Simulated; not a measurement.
Space group Fm-3m (No. 225). a = 6.287 Å, b = 6.287 Å, c = 6.287 Å, α = 90.00°, β = 90.00°, γ = 90.00°
```
atom site symmetry x y z
  In    4a m-3m  0.0000  0.0000  0.0000
  Te    4b m-3m  0.5000  0.0000  0.0000
```

Equation of state of this InTe structure (not necessarily the ground state), with shape and atoms relaxed at each volume where symmetry leaves them free. It has no gap at any of these volumes. Level of theory: DFT PBE, scalar-relativistic, plane waves, PAW.

Cutoff 420 eV; k points 12×12×12 on the computed 2-atom cell (Γ-centred); Gaussian smearing, width 0.10 eV; no spin polarisation.

| V (Å³/atom) | E − E(largest V) (meV/atom) | P (GPa) |
| --- | --- | --- |
| 27.332 | 39.30 | 6.97 |
| 28.264 | 5.47 | 4.73 |
| 29.196 | -16.35 | 2.85 |
| 30.127 | -28.18 | 1.29 |
| 31.059 | -31.69 | 0.00 |
| 31.991 | -28.32 | -1.08 |
| 32.923 | -19.26 | -1.97 |
| 34.165 | 0.00 | -2.94 |

Problem. Fit a third-order Birch–Murnaghan equation to E(V).

Solution. V0 = 31.04 Å³/atom, B0 = 39 GPa, B0' = 5.2.

Spin-orbit coupling is left out, which matters for the bands of heavy elements.

Wall time of the runs with 2 atoms in the input, where recorded: PBE single point (7 runs), 5 to 7.3 s each; PBE cell relaxation, 29 s. They ran on one thread of Arm Neoverse V1. This isn't a like-for-like benchmark. The hosts were shared, so the times are rough. The program was a development build.
